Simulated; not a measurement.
# Si3N4: a point defect seen from the nuclei (Se on an N site), part 2 of 3

How do the nuclei near a point defect see it? The defect is Se on an N site in Si3N4 (cell charge +1), first unrelaxed. The cell is a supercell built from a COD entry (perhaps calculated rather than measured). Planned: a single point, then a relaxation, then r2SCAN.

DFT, PBE, plane-wave PAW, default files, scalar-relativistic, as far as a step names no other. The steps go on from the part before.

## 3. Ions relaxed

input.yaml: that of step 2 with these lines changed.

```diff
@@ -63 +63,8 @@
     contact_densities: true
+  write_density: true
+  write_potential: true
+  elf: true
+  volumetric_format: npy
+relax:
+  f_tol: 0.03
+  max_steps: 40
```

Started as:

```bash
$ dft run input.yaml --threads 1 --pin off --max-ram 3072MiB --backend cpu --events-out ev --progress --plain --runs-dir out
```

The log of the run:

```text
Warning: output.stress: scf.convergence.dr2_threshold = 1e-7 eV (the SCF's general default) is looser than the 4.2e-9 eV advised for a printed stress (1e-10 eV for each atom of the cell: 42). What an SCF threshold leaves in a stress goes as its square root, and in the free energy as the threshold itself, and one threshold admits the most on a small cell: of the crystals measured, under no hybrid functional and no lock of the moments, on runs that ended without the residual-converged pass, on stresses that held no estimate of that error, the worst erred by over 100 MPa in a component at 1e-7 eV an atom and by under 5 at 1e-10. Every solve of this run answers to scf.convergence.dr2_threshold, and the tensor of one is reported: a single SCF on the reported geometry and on this run's grids (its basis.xc_grid and basis.ecutrho_ratio typed), with scf.convergence.dr2_threshold at 4.2e-9 eV or tighter, prints it and tightens no other solve. Else set scf.convergence.dr2_threshold to 4.2e-9 eV or tighter. The threshold is an SCF's pass mark: one that does not reach it within its budget of iterations ends unconverged, or closes short of it on a stop that the run arms, and scf.convergence.dr2_threshold's page says what that costs each kind of run
Warning: RAYON_NUM_THREADS=1 ignored (pool sized by the plan → 1); use --threads N
[... 10 set-up lines as earlier in the session ...]
Crystal: 42 atoms, lattice volume = 436.639 Å³
Basis set: ecut = 420 eV, 8579 PW (Γ), exchange–correlation on 108×108×120 points (8 copies of the dense FFT grid, shifted against one another)
Bands: 143, of which v1, the nominal top of the filled ones, is band 101 counted from 1 (100 counted from 0)
[... 2 set-up lines as earlier in the session ...]
k-points: 10 of 18 (time reversal used)
[... 10 set-up lines as earlier in the session ...]
SCF iter   1: F=—  HF=-25783.662924 eV  |F-HF|=—  |Δ(HF+E_count)|=         —  Δρ=1.08e-2  dr2=1.15e0  ethr=1.77e-3  ⟨swp⟩=6.9  Hψ=7119  notcnv=0  defer=95
preconditioner: auto → Resta (q_TF=auto, 2.399 Å⁻¹)  ε∞=4.0  [insulator: Δε(μ)=3.291 eV  Ē_g=14.311 eV  σ=0.010 eV  W_gap=1.00  n_scr=108 (ndim 8)  ℏωp=24.6 eV  f_vac=0.034  D(μ)=0.00/eV (n_scr^D=0)  ε∞_Penn≈4.0]
SCF iter   2: F=—  HF=-25783.358226 eV  |F-HF|=—  |Δ(HF+E_count)|=   3.05e-1  Δρ=4.75e-3  dr2=2.15e-1  ethr=5.69e-4  ⟨swp⟩=3.1  Hψ=2209  notcnv=0  defer=363
SCF iter   3: F=—  HF=-25783.288444 eV  |F-HF|=—  |Δ(HF+E_count)|=   6.98e-2  Δρ=1.91e-3  dr2=2.38e-2  ethr=1.07e-4  ⟨swp⟩=3.6  Hψ=2319  notcnv=0  defer=360
SCF iter   4: F=—  HF=-25783.282187 eV  |F-HF|=—  |Δ(HF+E_count)|=   6.26e-3  Δρ=6.03e-4  dr2=1.42e-3  ethr=1.18e-5  ⟨swp⟩=3.5  Hψ=2247  notcnv=0  defer=360
SCF iter   5: F=—  HF=-25783.282087 eV  |F-HF|=—  |Δ(HF+E_count)|=   1.00e-4  Δρ=1.36e-4  dr2=1.03e-4  ethr=7.04e-7  ⟨swp⟩=2.0  Hψ=2460  notcnv=0  defer=360
SCF iter   6: F=—  HF=-25783.282118 eV  |F-HF|=—  |Δ(HF+E_count)|=   3.15e-5  Δρ=6.71e-5  dr2=2.59e-5  ethr=5.10e-8  ⟨swp⟩=2.0  Hψ=2079  notcnv=0  defer=360
SCF iter   7: F=-25783.282135 eV  HF=-25783.282131 eV  |F-HF|=3.75e-6  |Δ(HF+E_count)|=   1.30e-5  Δρ=1.73e-5  dr2=2.52e-6  ethr=1.11e-8  ⟨swp⟩=11.0  Hψ=11938  notcnv=0
SCF 1 converged in 7 iterations: F = -25783.282135 eV  dr2 = 2.52e-6
relax step   1: F+E_penalty+E_count = -25783.28213483 eV  Δ(F+E_penalty+E_count) = +0.000e0 eV  max|allowed force component| = 2.013e1 eV/Å  Δτ_max = 0.0000 Å  (7 SCF iters, dr2 threshold 2.25e-5 eV, accepted)
Initial density: handed on by an earlier stage of this run
Initial wavefunctions: those handed on with the density
iter 1 solved again at ethr=1.66e-4 eV; its pass at ethr=3.10e-3 eV (dr2=3.35e-1 eV) is discarded
SCF iter   1: F=—  HF=-25791.936177 eV  |F-HF|=—  |Δ(HF+E_count)|=         —  Δρ=1.14e-2  dr2=3.44e-1  ethr=1.66e-4  ⟨swp⟩=1.4  Hψ=5439  notcnv=0  defer=352
preconditioner: auto → Resta (q_TF=auto, 2.399 Å⁻¹)  ε∞=4.0  [insulator: Δε(μ)=3.580 eV  Ē_g=14.299 eV  σ=0.010 eV  W_gap=1.00  n_scr=108 (ndim 8)  ℏωp=24.6 eV  f_vac=0.038  D(μ)=0.00/eV (n_scr^D=0)  ε∞_Penn≈4.0]
SCF iter   2: F=—  HF=-25791.876516 eV  |F-HF|=—  |Δ(HF+E_count)|=   5.97e-2  Δρ=5.78e-3  dr2=7.92e-2  ethr=1.66e-4  ⟨swp⟩=2.0  Hψ=2154  notcnv=0  defer=352
SCF iter   3: F=—  HF=-25791.870445 eV  |F-HF|=—  |Δ(HF+E_count)|=   6.07e-3  Δρ=1.77e-3  dr2=1.13e-2  ethr=3.92e-5  ⟨swp⟩=2.7  Hψ=1956  notcnv=0  defer=353
SCF iter   4: F=—  HF=-25791.869451 eV  |F-HF|=—  |Δ(HF+E_count)|=   9.94e-4  Δρ=3.46e-4  dr2=7.09e-4  ethr=5.57e-6  ⟨swp⟩=2.1  Hψ=2438  notcnv=0  defer=353
SCF iter   5: F=—  HF=-25791.869649 eV  |F-HF|=—  |Δ(HF+E_count)|=   1.99e-4  Δρ=1.70e-4  dr2=1.26e-4  ethr=3.51e-7  ⟨swp⟩=2.0  Hψ=2153  notcnv=0  defer=353
SCF iter   6: F=-25791.869662 eV  HF=-25791.869654 eV  |F-HF|=7.95e-6  |Δ(HF+E_count)|=   4.68e-6  Δρ=4.73e-5  dr2=1.11e-5  ethr=4.95e-8  ⟨swp⟩=10.0  Hψ=11084  notcnv=0
SCF 2 converged in 6 iterations: F = -25791.869662 eV  dr2 = 1.11e-5
relax step   2: F+E_penalty+E_count = -25791.86966207 eV  Δ(F+E_penalty+E_count) = -8.588e0 eV  max|allowed force component| = 7.414e0 eV/Å  Δτ_max = 0.1963 Å  (6 SCF iters, dr2 threshold 1.00e-4 eV, accepted)
SCF iter   1: F=—  HF=-25794.209842 eV  |F-HF|=—  |Δ(HF+E_count)|=         —  Δρ=8.65e-3  dr2=2.47e-1  ethr=1.35e-3  ⟨swp⟩=5.0  Hψ=3871  notcnv=0  defer=274
preconditioner: auto → Resta (q_TF=auto, 2.399 Å⁻¹)  ε∞=4.0  [insulator: Δε(μ)=3.644 eV  Ē_g=14.294 eV  σ=0.010 eV  W_gap=1.00  n_scr=108 (ndim 8)  ℏωp=24.6 eV  f_vac=0.038  D(μ)=0.00/eV (n_scr^D=0)  ε∞_Penn≈4.0]
SCF iter   2: F=—  HF=-25794.166091 eV  |F-HF|=—  |Δ(HF+E_count)|=   4.38e-2  Δρ=4.69e-3  dr2=6.59e-2  ethr=1.22e-4  ⟨swp⟩=2.7  Hψ=2484  notcnv=0  defer=357
SCF iter   3: F=—  HF=-25794.157342 eV  |F-HF|=—  |Δ(HF+E_count)|=   8.75e-3  Δρ=1.40e-3  dr2=8.75e-3  ethr=3.26e-5  ⟨swp⟩=2.8  Hψ=1883  notcnv=0  defer=357
SCF iter   4: F=—  HF=-25794.156002 eV  |F-HF|=—  |Δ(HF+E_count)|=   1.34e-3  Δρ=3.45e-4  dr2=6.47e-4  ethr=4.33e-6  ⟨swp⟩=2.0  Hψ=2084  notcnv=0  defer=357
SCF iter   5: F=—  HF=-25794.156126 eV  |F-HF|=—  |Δ(HF+E_count)|=   1.24e-4  Δρ=1.10e-4  dr2=5.74e-5  ethr=3.20e-7  ⟨swp⟩=2.0  Hψ=2068  notcnv=0  defer=357
SCF iter   6: F=-25794.156145 eV  HF=-25794.156143 eV  |F-HF|=1.63e-6  |Δ(HF+E_count)|=   1.70e-5  Δρ=4.55e-5  dr2=1.02e-5  ethr=2.84e-8  ⟨swp⟩=11.6  Hψ=12445  notcnv=0
SCF 3 converged in 6 iterations: F = -25794.156145 eV  dr2 = 1.02e-5
relax step   3: F+E_penalty+E_count = -25794.15614468 eV  Δ(F+E_penalty+E_count) = -2.286e0 eV  max|allowed force component| = 2.317e0 eV/Å  Δτ_max = 0.1955 Å  (6 SCF iters, dr2 threshold 1.00e-4 eV, accepted)
[... 8 lines left out ...]
relax step   4: F+E_penalty+E_count = -25794.65159812 eV  Δ(F+E_penalty+E_count) = -4.955e-1 eV  max|allowed force component| = 1.541e0 eV/Å  Δτ_max = 0.2000 Å  (6 SCF iters, dr2 threshold 1.00e-4 eV, accepted)
[... 7 lines left out ...]
relax step   5: F+E_penalty+E_count = -25794.92893005 eV  Δ(F+E_penalty+E_count) = -2.773e-1 eV  max|allowed force component| = 7.585e-1 eV/Å  Δτ_max = 0.1958 Å  (5 SCF iters, dr2 threshold 1.00e-4 eV, accepted)
[... 7 lines left out ...]
relax step   6: F+E_penalty+E_count = -25795.14719786 eV  Δ(F+E_penalty+E_count) = -2.183e-1 eV  max|allowed force component| = 5.615e-1 eV/Å  Δτ_max = 0.1997 Å  (5 SCF iters, dr2 threshold 1.00e-4 eV, accepted)
[... 8 lines left out ...]
relax step   7: F+E_penalty+E_count = -25795.31427387 eV  Δ(F+E_penalty+E_count) = -1.671e-1 eV  max|allowed force component| = 4.207e-1 eV/Å  Δτ_max = 0.2000 Å  (6 SCF iters, dr2 threshold 7.64e-5 eV, accepted)
[... 7 lines left out ...]
relax step   8: F+E_penalty+E_count = -25795.33746178 eV  Δ(F+E_penalty+E_count) = -2.319e-2 eV  max|allowed force component| = 8.141e-2 eV/Å  Δτ_max = 0.0720 Å  (5 SCF iters, dr2 threshold 9.70e-5 eV, accepted)
[... 8 lines left out ...]
relax step   9: F+E_penalty+E_count = -25795.33870586 eV  Δ(F+E_penalty+E_count) = -1.244e-3 eV  max|allowed force component| = 3.210e-2 eV/Å  Δτ_max = 0.0119 Å  (6 SCF iters, accepted)
SCF iter   1: F=—  HF=-25795.339019 eV  |F-HF|=—  |Δ(HF+E_count)|=         —  Δρ=1.93e-4  dr2=1.77e-4  ethr=6.46e-7  ⟨swp⟩=2.0  Hψ=2753  notcnv=0  defer=357
preconditioner: auto → Resta (q_TF=auto, 2.399 Å⁻¹)  ε∞=4.0  [insulator: Δε(μ)=3.874 eV  Ē_g=14.172 eV  σ=0.010 eV  W_gap=1.00  n_scr=108 (ndim 8)  ℏωp=24.6 eV  f_vac=0.029  D(μ)=0.00/eV (n_scr^D=0)  ε∞_Penn≈4.0]
SCF iter   2: F=—  HF=-25795.338972 eV  |F-HF|=—  |Δ(HF+E_count)|=   4.63e-5  Δρ=1.01e-4  dr2=4.59e-5  ethr=8.76e-8  ⟨swp⟩=1.0  Hψ=1650  notcnv=0  defer=357
SCF iter   3: F=—  HF=-25795.338845 eV  |F-HF|=—  |Δ(HF+E_count)|=   1.27e-4  Δρ=2.52e-5  dr2=2.39e-6  ethr=2.27e-8  ⟨swp⟩=2.0  Hψ=1792  notcnv=0  defer=357
SCF iter   4: F=—  HF=-25795.338845 eV  |F-HF|=—  |Δ(HF+E_count)|=   4.12e-7  Δρ=8.40e-6  dr2=2.88e-7  ethr=1.18e-9  ⟨swp⟩=2.0  Hψ=2081  notcnv=0  defer=357
SCF iter   5: F=-25795.338845 eV  HF=-25795.338845 eV  |F-HF|=3.29e-9  |Δ(HF+E_count)|=   1.26e-8  Δρ=1.88e-6  dr2=1.89e-8  ethr=4.95e-11  ⟨swp⟩=9.0  Hψ=8481  notcnv=0
SCF 10 converged in 5 iterations: F = -25795.338845 eV  dr2 = 1.89e-8
relax step  10: F+E_penalty+E_count = -25795.33884456 eV  Δ(F+E_penalty+E_count) = -1.387e-4 eV  max|allowed force component| = 3.952e-3 eV/Å  Δτ_max = 0.0020 Å  (5 SCF iters, accepted)
NSCF: frozen V_eff on 10 k-points
the band table was solved once a step of the walk had ended and its energy, with any forces and stress, was formed, with the checks that follow a solve (8086 applications of the Hamiltonian). They found nothing against the state; the energy, forces and stress were not computed again (output.eigenvalues in the input reference)
SCF converged after 5 iterations
Free energy (F): -25795.338845 eV
Harris-Foulkes:  -25795.338845 eV  (|F-HF|=3.29e-9)
Internal energy: -25795.338845 eV  (E = F + TS)
E sigma→0 (E₀):  -25795.338845 eV
Fermi energy:    10.708466 eV
--- Per-component energies (eV) ---
[... 15 lines left out ...]
--- Forces (eV/Å), atoms counted from 1 ---
  atom   1  Si     0.00102762     0.00394161     0.00000000
  atom   2  Si     0.00150076    -0.00018314    -0.00126082
  atom   3  Si     0.00150076    -0.00018314     0.00126082
  atom   4  Si     0.00027169    -0.00001322    -0.00085553
  atom   5  Si    -0.00093416    -0.00110817     0.00000000
  atom   6  Si     0.00027169    -0.00001322     0.00085553
[... 36 lines left out ...]
  max |Σ_I F_I| component: 5.46e-5 eV/Å
--- Stress (GPa, compression-positive) ---
       15.268976       1.140799       0.000000
        1.140798       9.147949       0.000000
        0.000000       0.000000      14.130529
  P = ⅓ Tr σ = 12.8492 GPa (128.492 kbar)
--- PAW observables at the nuclei: V_zz in 10²¹ V/m², potentials from the cell's mean, atoms counted from 1 ---
  atom   1  Si V_zz =    +6.958923   η = 0.0190   by run symmetry: allowed
            electrostatic potential = -1359.980268 V   contact ρ = 12804.406429 e/Å³
  atom   2  Si V_zz =    -1.322129   η = 0.5322   by run symmetry: allowed
            electrostatic potential = -1360.593590 V   contact ρ = 12804.011094 e/Å³
  atom   3  Si V_zz =    -1.322129   η = 0.5322   by run symmetry: allowed
            electrostatic potential = -1360.593590 V   contact ρ = 12804.011094 e/Å³
  atom   4  Si V_zz =    +1.256012   η = 0.7644   by run symmetry: allowed
            electrostatic potential = -1360.542322 V   contact ρ = 12804.156396 e/Å³
  atom   5  Si V_zz =    +0.605326   η = 0.7077   by run symmetry: allowed
            electrostatic potential = -1360.601975 V   contact ρ = 12804.121157 e/Å³
  atom   6  Si V_zz =    +1.256012   η = 0.7644   by run symmetry: allowed
            electrostatic potential = -1360.542322 V   contact ρ = 12804.156396 e/Å³
  atom   7  Si V_zz =    +0.609292   η = 0.5141   by run symmetry: allowed
            electrostatic potential = -1360.412609 V   contact ρ = 12803.878660 e/Å³
  atom   8  Si V_zz =    +1.146526   η = 0.4393   by run symmetry: allowed
            electrostatic potential = -1360.489402 V   contact ρ = 12804.060562 e/Å³
  atom   9  Si V_zz =    +1.146526   η = 0.4393   by run symmetry: allowed
            electrostatic potential = -1360.489402 V   contact ρ = 12804.060562 e/Å³
  atom  10  Si V_zz =    -1.969705   η = 0.8954   by run symmetry: allowed
            electrostatic potential = -1360.125923 V   contact ρ = 12804.319038 e/Å³
  atom  11  Si V_zz =    +0.692472   η = 0.7149   by run symmetry: allowed
            electrostatic potential = -1360.580243 V   contact ρ = 12804.084598 e/Å³
  atom  12  Si V_zz =    -1.969705   η = 0.8954   by run symmetry: allowed
            electrostatic potential = -1360.125923 V   contact ρ = 12804.319038 e/Å³
  atom  13  Si V_zz =    +3.514694   η = 0.7519   by run symmetry: allowed
            electrostatic potential = -1360.151025 V   contact ρ = 12804.547612 e/Å³
  atom  14  Si V_zz =    -1.240788   η = 0.6891   by run symmetry: allowed
            electrostatic potential = -1360.696861 V   contact ρ = 12804.128907 e/Å³
  atom  15  Si V_zz =    -1.240788   η = 0.6891   by run symmetry: allowed
            electrostatic potential = -1360.696861 V   contact ρ = 12804.128907 e/Å³
  atom  16  Si V_zz =    +3.715908   η = 0.6414   by run symmetry: allowed
            electrostatic potential = -1360.726436 V   contact ρ = 12805.320083 e/Å³
  atom  17  Si V_zz =    -0.943659   η = 0.9332   by run symmetry: allowed
            electrostatic potential = -1360.671740 V   contact ρ = 12804.123948 e/Å³
  atom  18  Si V_zz =    +3.715908   η = 0.6414   by run symmetry: allowed
            electrostatic potential = -1360.726436 V   contact ρ = 12805.320083 e/Å³
  atom  19  Se V_zz =   -16.563210   η = 0.2077   by run symmetry: allowed
            electrostatic potential = -4711.661133 V   contact ρ = 262881.170275 e/Å³
  atom  20  N  V_zz =    -4.407414   η = 0.3559   by run symmetry: allowed   C_q = -2.1783 MHz
            electrostatic potential = -516.645529 V   contact ρ = 1411.844809 e/Å³
  atom  21  N  V_zz =    -4.407414   η = 0.3559   by run symmetry: allowed   C_q = -2.1783 MHz
            electrostatic potential = -516.645529 V   contact ρ = 1411.844809 e/Å³
  atom  22  N  V_zz =    -5.115695   η = 0.4077   by run symmetry: allowed   C_q = -2.5284 MHz
            electrostatic potential = -516.700527 V   contact ρ = 1412.078879 e/Å³
  atom  23  N  V_zz =    -4.620053   η = 0.0014   by run symmetry: allowed   C_q = -2.2834 MHz
            electrostatic potential = -516.890550 V   contact ρ = 1411.662648 e/Å³
  atom  24  N  V_zz =    -5.115695   η = 0.4077   by run symmetry: allowed   C_q = -2.5284 MHz
            electrostatic potential = -516.700527 V   contact ρ = 1412.078879 e/Å³
  atom  25  N  V_zz =    -4.769729   η = 0.1528   by run symmetry: allowed   C_q = -2.3574 MHz
            electrostatic potential = -516.519079 V   contact ρ = 1411.775914 e/Å³
  atom  26  N  V_zz =    -4.861193   η = 0.0663   by run symmetry: allowed   C_q = -2.4026 MHz
            electrostatic potential = -516.671004 V   contact ρ = 1411.684635 e/Å³
  atom  27  N  V_zz =    -4.861193   η = 0.0663   by run symmetry: allowed   C_q = -2.4026 MHz
            electrostatic potential = -516.671004 V   contact ρ = 1411.684635 e/Å³
  atom  28  N  V_zz =    -4.831740   η = 0.0988   by run symmetry: allowed   C_q = -2.3880 MHz
            electrostatic potential = -516.444875 V   contact ρ = 1411.728526 e/Å³
  atom  29  N  V_zz =    -4.949887   η = 0.1646   by run symmetry: allowed   C_q = -2.4464 MHz
            electrostatic potential = -516.764463 V   contact ρ = 1411.662399 e/Å³
  atom  30  N  V_zz =    -4.831740   η = 0.0988   by run symmetry: allowed   C_q = -2.3880 MHz
            electrostatic potential = -516.444875 V   contact ρ = 1411.728526 e/Å³
  atom  31  N  V_zz =    -2.311503   η = 0.2527   by run symmetry: allowed   C_q = -1.1424 MHz
            electrostatic potential = -515.474277 V   contact ρ = 1412.508925 e/Å³
  atom  32  N  V_zz =    -5.194074   η = 0.0416   by run symmetry: allowed   C_q = -2.5671 MHz
            electrostatic potential = -516.666836 V   contact ρ = 1411.663228 e/Å³
  atom  33  N  V_zz =    -5.194074   η = 0.0416   by run symmetry: allowed   C_q = -2.5671 MHz
            electrostatic potential = -516.666836 V   contact ρ = 1411.663228 e/Å³
  atom  34  N  V_zz =    -4.999317   η = 0.3035   by run symmetry: allowed   C_q = -2.4708 MHz
            electrostatic potential = -516.643935 V   contact ρ = 1411.946858 e/Å³
  atom  35  N  V_zz =    -4.967158   η = 0.0743   by run symmetry: allowed   C_q = -2.4550 MHz
            electrostatic potential = -516.752607 V   contact ρ = 1411.664311 e/Å³
  atom  36  N  V_zz =    -4.999317   η = 0.3035   by run symmetry: allowed   C_q = -2.4708 MHz
            electrostatic potential = -516.643935 V   contact ρ = 1411.946858 e/Å³
  atom  37  N  V_zz =    -4.446341   η = 0.4997   by run symmetry: allowed   C_q = -2.1975 MHz
            electrostatic potential = -516.929802 V   contact ρ = 1411.859362 e/Å³
  atom  38  N  V_zz =    -4.667166   η = 0.1622   by run symmetry: allowed   C_q = -2.3067 MHz
            electrostatic potential = -517.159896 V   contact ρ = 1411.722769 e/Å³
  atom  39  N  V_zz =    -4.667166   η = 0.1622   by run symmetry: allowed   C_q = -2.3067 MHz
            electrostatic potential = -517.159896 V   contact ρ = 1411.722769 e/Å³
  atom  40  N  V_zz =    -4.211034   η = 0.1461   by run symmetry: allowed   C_q = -2.0812 MHz
            electrostatic potential = -516.829752 V   contact ρ = 1412.071433 e/Å³
  atom  41  N  V_zz =    -4.459353   η = 0.0763   by run symmetry: allowed   C_q = -2.2040 MHz
            electrostatic potential = -516.978162 V   contact ρ = 1411.921665 e/Å³
  atom  42  N  V_zz =    -4.211034   η = 0.1461   by run symmetry: allowed   C_q = -2.0812 MHz
            electrostatic potential = -516.829752 V   contact ρ = 1412.071433 e/Å³
--- Band table (eV; the first three rows and the last of 10) ---
[... 4 lines left out ...]
--- Relaxed structure (10 steps of the walk, 10 accepted, 0 SCFs on fresh bases) ---
  F+E_penalty+E_count = -25795.33884456 eV   max|allowed force component| = 3.952e-3 eV/Å
  atoms:
[... 42 lines left out ...]
--- Löwdin populations: 42 sites ---
  site symbol       q [e]
[... 42 lines left out ...]
  spilling = 0.013550 (of n_electrons = 202.000000)
```

Wall time 7.4 min (1 thread of Intel Xeon Platinum 8488C (Sapphire Rapids), shared host); peak memory 1.2 GiB.

Step by step:

```csv
step,energy change (eV),largest force component (eV/Å)
1,0.0000,20.129
2,-8.5875,7.414
3,-10.8740,2.317
4,-11.3695,1.541
5,-11.6468,0.759
6,-11.8651,0.561
7,-12.0321,0.421
8,-12.0553,0.081
9,-12.0566,0.032
10,-12.0567,0.004
```

Largest displacement: 0.858 Å (atom 19, Se); mean 0.117 Å.

State: gap on the mesh 3.87 eV, largest force 0.005 eV/Å, pressure 12.8 GPa.

What changed since step 2 (V_zz in 10²¹ V/m²; 11 of 28 rows, with the four largest changes of size):

```csv
site,atoms,"V_zz, PBE","V_zz, PBE relaxed","η, PBE","η, PBE relaxed"
Se,19,-4.32,-16.56,0.93,0.21
Si16,"16, 18",-2.81,3.72,0.53,0.64
Si1,1,-1.98,6.96,0.09,0.02
N37,37,-4.80,-4.45,0.15,0.50
N22,"22, 24",-4.88,-5.12,0.14,0.41
N34,"34, 36",-4.82,-5.00,0.07,0.30
N40,"40, 42",-4.80,-4.21,0.16,0.15
N20,"20, 21",-5.11,-4.41,0.26,0.36
Si7,7,0.77,0.61,0.28,0.51
Si13,13,0.73,3.51,0.40,0.75
N31,31,-4.82,-2.31,0.01,0.25
```

Like atoms gathered into sites: 11 of 28, those nearest the defect, the farthest of each element and the two largest gradients.

```csv
site,atoms,distance from the defect (Å),V_zz (10²¹ V/m²),η,C_Q (MHz)
Se,19,0.00,-16.56,0.21,–
Si16,"16, 18",2.20,3.72,0.64,–
Si1,1,2.30,6.96,0.02,–
N22,"22, 24",2.68,-5.12,0.41,-2.53 (¹⁴N)
N34,"34, 36",2.84,-5.00,0.30,-2.47 (¹⁴N)
Si13,13,2.98,3.51,0.75,–
N20,"20, 21",3.06,-4.41,0.36,-2.18 (¹⁴N)
N37,37,3.18,-4.45,0.50,-2.20 (¹⁴N)
N25,25,3.32,-4.77,0.15,-2.36 (¹⁴N)
N29,29,5.69,-4.95,0.16,-2.45 (¹⁴N)
Si11,11,5.97,0.69,0.71,–
```

Direction of the V_zz axis (Cartesian unit vector):

```csv
site,atom,x,y,z
Si1,1,0.88,0.48,0.00
Si2,2,-0.58,0.65,-0.49
Si4,4,0.17,0.98,-0.12
Si5,5,-0.44,0.90,0.00
Si7,7,0.91,-0.42,0.00
Si8,8,0.93,0.01,-0.36
Si10,10,-0.41,0.71,0.57
Si11,11,0.62,0.78,0.00
Si13,13,-0.26,0.96,0.00
Si14,14,0.82,0.41,-0.40
```

The sizes of the gradients above 0.15 moved by 12 % in the median, over a factor of two at the site that moves most (small gradients counted from 0.15; Si13, 0.73 to 3.51), with a change of sign at Si16, Si1, Si2 and others.

Density in a lattice plane of the grid's cell (edges 7.60 and 7.60 Å, at 0.083 of the third edge), which holds Si and Se and N.

Ten even steps from '0' (0.02 e/Å³) to '9' (38.63 e/Å³):
```
000000000000000000000000
000000000000000000000000
000000000000000000000000
000000000000000000000000
000000000000000000000000
000000000000000000000000
000000000000000000000000
000000000000000000000000
000000000000000000000000
000000000000000000000000
000000000000000000000000
000000000000000000000000
000000000000000000000000
000000000000000000000000
430000000000000000000001
930000000000000000000005
200000000000000000000013
000000000000000000000000
000000000000000000000000
000000000000000000000000
```
Columns run along the first of these edges and rows up along the second, over one cell in 24 and 20 even steps from the bottom left corner. Atoms in the plane (fractional): Si at (0.66, 0.12), Si at (0.83, 0.60), Si at (0.41, 0.26), Se at (0.99, 0.20), N at (0.67, 0.71), N at (0.34, 0.99), N at (0.67, 0.35).

ELF in the same plane.

Ten even steps from '0' (0.01) to '9' (0.89):
```
000047854885211100000000
000147888741000001221000
000036764100000146775200
000012210000003688997311
100000000000037855897322
210000000000168505995112
210000000000388779961112
100000000000489998513112
000000000000356543221121
000000000000011136885210
012322100000012589996100
455653100121247867884002
667763001211499504862136
767752012111698558842588
336751121231688899647996
148841111122346863279983
699721246874223121489975
998301489997541121367899
984003898789851112225899
620026860499632221002577
```
Columns run along the first of these edges and rows up along the second, over one cell in 24 and 20 even steps from the bottom left corner. Atoms in the plane (fractional): Si at (0.66, 0.12), Si at (0.83, 0.60), Si at (0.41, 0.26), Se at (0.99, 0.20), N at (0.67, 0.71), N at (0.34, 0.99), N at (0.67, 0.35).

Both are smooth fields of the valence electrons: close to the nuclei they are not physical.

The highest ELF values outside the cores: 0.91 on the Si–Se line, 1.0 Å from Si; 0.91 on the N–Si line, 0.8 Å from N; 0.90 beside Se, off the lines to its neighbours, 1.0 Å from Se.

[end of part 2 of 3]
